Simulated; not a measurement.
Crystal: FePbO3.

```xyz
5
Lattice="3.9475 0.0000 0.0000 0.0000 3.9475 0.0000 0.0000 0.0000 3.9475" Properties=species:S:1:pos:R:3 pbc="T T T"
Pb    0.0000    0.0000    0.0000
Fe    1.9738    1.9738    1.9738
O     0.0000    1.9738    1.9738
O     1.9738    0.0000    1.9738
O     1.9738    1.9738    0.0000
```

Measurements of this composition are mostly on another form, of space group No. 63.

Program: an electronic-structure code. Alike in all runs: task band structure; potentials or basis built-in PAW; spin collinear, ferromagnetic start; cell as given; k mesh 7 × 7 × 7; smearing fermi-dirac 0.05 eV.

Task: Order these runs on this cell by their pressure, lowest first.
A. level r2SCAN; cutoff (eV) 500
B. level PBEsol; cutoff (eV) 420
C. level LDA; cutoff (eV) 420

Result: C (-18.3 GPa), B (-12.9 GPa), A (-9.7 GPa).

Caveats: a cell with one magnetic atom can't hold antiferromagnetic order, which such compounds often take; the PAW data sets come from PBE, with cores solved anew for the run's functional, which leaves a small shift of forces and pressure; the magnetic or orbital state may not be the lowest (some runs).

Not every run made on this cell is shown here.

Wall times with 5 atoms in the input: PBEsol band structure, 13 s; LDA band structure, 14 s; r2SCAN band structure, 23 s. They ran on 2 threads of Arm Neoverse V1. Each time covers all that its run computed. The hosts were shared with other jobs. The program was a development build.
